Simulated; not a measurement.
A plane-wave DFT run (scalar-relativistic PAW potentials unless the input names others): input and command.

```yaml
crystal:
  lattice:
    - [1.542747828, 0.8907058738, 5.6743320475]
    - [-1.542747828, 0.8907058738, 5.6743320475]
    - [0.0, -1.7814117475, 5.6743320475]
  atoms:
    - { symbol: Cu, position: [0.0, 0.0, 0.0] }
    - { symbol: Rh, position: [0.5, 0.5, 0.5] }
    - { symbol: O, position: [0.1072432469, 0.1072432469, 0.1072432469] }
    - { symbol: O, position: [0.8927567531, 0.8927567531, 0.8927567531] }
basis:
  ecutwfc: 500
kpoints:
  mp_grid: { grid: [12, 12, 12] }
hamiltonian:
  xc: r2scan
scf:
  occupations: { method: gaussian, width: 0.02 }
  convergence: { dr2_threshold: 1.0e-14 }
  max_iter: 60
output:
  forces: true
  eigenvalues: true
  stress: true
```

```bash
dft run input.yaml --threads 1 --pin off --max-ram 2560MiB --backend cpu --events-out ev --progress --plain --runs-dir out
```

Abridged log:
```
Pseudopotentials: kind: paw
Pseudopotential: Cu, paw, valence charge 19, recommended cutoff 500 eV (meta_gga)
Pseudopotential: Rh, paw, valence charge 17, recommended cutoff 500 eV (meta_gga)
Pseudopotential: O, paw, valence charge 6, recommended cutoff 500 eV (meta_gga)
Functional definition: r2SCAN
Crystal: 4 atoms, lattice volume = 46.784 Å³
Basis set: ecut = 500 eV, 1209 PW (Γ), FFT grids on a1−a3, a2−a3, a3, exchange–correlation on 96×96×180 points (64 copies of the dense FFT grid, shifted against one another)
Bands: 29, of which v1, the nominal top of the filled ones, is band 24 counted from 1 (23 counted from 0)
Symmetry: 12 space group operations
Space group: R-3m (ITA 166), of the structure as read, at distance tolerance 3.6e-5 Å
k-points: 189 of 1728
Initial density: superposition of atomic densities (neutral atoms: chi_scale 0, normalization atom), corrected by the library's trained network
Initial wavefunctions: pseudopotential atomic-orbital guess
Functional: x = r2scan, c = r2scan; τ floored in thin density (d = 2e-4 eV/Å³)
SCF iter   1: F=—  HF=-14181.664824 eV  |F-HF|=—  |Δ(HF+E_count)|=         —  Δρ=3.38e-2  dr2=3.87e-1  dr2_τ=2.61e-1  ethr=1.77e-3  ⟨swp⟩=6.2  Hψ=21333  notcnv=0
SCF iter   2: F=—  HF=-14181.933984 eV  |F-HF|=—  |Δ(HF+E_count)|=   2.69e-1  Δρ=6.64e-2  dr2=1.84e0  dr2_τ=3.97e-2  ethr=8.06e-4  ⟨swp⟩=2.7  Hψ=12143  notcnv=0  defer=189  recentre
SCF iter   3: F=—  HF=-14181.686137 eV  |F-HF|=—  |Δ(HF+E_count)|=   2.48e-1  Δρ=1.26e-2  dr2=4.52e-2  dr2_τ=1.13e-3  ethr=8.06e-4  ⟨swp⟩=2.1  Hψ=9390  notcnv=0  defer=189
SCF iter   4: F=—  HF=-14181.682291 eV  |F-HF|=—  |Δ(HF+E_count)|=   3.85e-3  Δρ=3.07e-3  dr2=1.27e-3  dr2_τ=3.29e-4  ethr=9.42e-5  ⟨swp⟩=2.0  Hψ=7537  notcnv=0
automatic band count: iteration 4 solves 28 bands in place of 29: the levels show a gap, and the empty bands left out lie too high to hold charge; the band table lists the bands solved (type scf.n_extra_bands for more)
SCF iter   5: F=—  HF=-14181.682698 eV  |F-HF|=—  |Δ(HF+E_count)|=   4.08e-4  Δρ=1.20e-3  dr2=8.71e-4  dr2_τ=3.61e-5  ethr=2.65e-6  ⟨swp⟩=2.1  Hψ=8735  notcnv=0
SCF iter   6: F=—  HF=-14181.682590 eV  |F-HF|=—  |Δ(HF+E_count)|=   1.08e-4  Δρ=6.38e-4  dr2=1.93e-4  dr2_τ=2.00e-6  ethr=1.81e-6  ⟨swp⟩=1.0  Hψ=5292  notcnv=0
SCF iter   7: F=—  HF=-14181.682562 eV  |F-HF|=—  |Δ(HF+E_count)|=   2.79e-5  Δρ=2.08e-4  dr2=1.39e-5  dr2_τ=4.48e-7  ethr=4.01e-7  ⟨swp⟩=2.0  Hψ=6699  notcnv=0
SCF iter   8: F=—  HF=-14181.682566 eV  |F-HF|=—  |Δ(HF+E_count)|=   3.85e-6  Δρ=6.19e-5  dr2=1.48e-6  dr2_τ=3.28e-8  ethr=2.90e-8  ⟨swp⟩=1.7  Hψ=6497  notcnv=0
SCF iter   9: F=—  HF=-14181.682567 eV  |F-HF|=—  |Δ(HF+E_count)|=   9.54e-7  Δρ=2.16e-5  dr2=2.07e-7  dr2_τ=2.95e-9  ethr=3.08e-9  ⟨swp⟩=1.1  Hψ=5306  notcnv=0
SCF iter  10: F=—  HF=-14181.682567 eV  |F-HF|=—  |Δ(HF+E_count)|=   2.64e-8  Δρ=1.06e-6  dr2=1.85e-10  dr2_τ=3.36e-11  ethr=4.31e-10  ⟨swp⟩=2.1  Hψ=7183  notcnv=0
SCF iter  11: F=—  HF=-14181.682567 eV  |F-HF|=—  |Δ(HF+E_count)|=  8.19e-11  Δρ=4.37e-7  dr2=7.86e-11  dr2_τ=5.26e-12  ethr=3.85e-13 (applied; sched 1.00e-12)  ⟨swp⟩=2.1  Hψ=9699  notcnv=0
SCF iter  12: F=—  HF=-14181.682567 eV  |F-HF|=—  |Δ(HF+E_count)|=  1.46e-11  Δρ=8.09e-8  dr2=1.32e-12  dr2_τ=2.99e-13  ethr=1.64e-13 (applied; sched 1.00e-12)  ⟨swp⟩=2.0  Hψ=7984  notcnv=0
SCF iter  13: F=—  HF=-14181.682567 eV  |F-HF|=—  |Δ(HF+E_count)|=  3.64e-12  Δρ=3.20e-8  dr2=3.30e-13  dr2_τ=1.64e-14  ethr=2.75e-15 (applied; sched 1.00e-12)  ⟨swp⟩=2.0  Hψ=7898  notcnv=0
SCF iter  14: F=-14181.682567 eV  HF=-14181.682567 eV  |F-HF|=3.64e-12  |Δ(HF+E_count)|=  7.28e-12  Δρ=3.87e-9  dr2=3.81e-15  dr2_τ=9.94e-16  ethr=1.00e-12  ⟨swp⟩=3.0  Hψ=20161  notcnv=0
SCF 1 converged in 14 iterations: F = -14181.682567 eV  dr2 = 3.81e-15
SCF converged after 14 iterations
Free energy (F): -14181.682567 eV
Harris-Foulkes:  -14181.682567 eV  (|F-HF|=3.64e-12)
Internal energy: -14181.682567 eV  (E = F + TS)
E sigma→0 (E₀):  -14181.682567 eV
Fermi energy:    12.750863 eV
--- Forces (eV/Å), atoms counted from 1 ---
  atom   1  Cu     0.00000000     0.00000000     0.00000000
  atom   2  Rh     0.00000000     0.00000000     0.00000000
  atom   3  O      0.00000000     0.00000000    -0.00172590
  atom   4  O      0.00000000     0.00000000     0.00172590
--- Stress (GPa, compression-positive) ---
        0.008402       0.000000       0.000000
        0.000000       0.008402       0.000000
        0.000000       0.000000      -0.002176
  P = ⅓ Tr σ = 0.0049 GPa (0.049 kbar)
```

One setting here is needlessly strict: a threshold far tighter than needed (scf.convergence.dr2_threshold: not typed → 1e-14). It leaves the result as it was and can only cost iterations: the run converged in 14 SCF iterations with an energy at zero smearing within 0.01 meV/atom of the reference's, pressure 0.00 GPa, largest force 0.002 eV/Å, gap on the mesh 1.02 eV. A reference run on usual settings, whose relaxation ended at this geometry, converged, and the end of its own relaxation has pressure 0.00 GPa, largest force 0.002 eV/Å, gap on the mesh 1.02 eV.

The run took 28 s on 1 thread of AMD EPYC 7R43 64-Core Processor (Zen 3), with other jobs on the host, peak memory 0.68 GiB.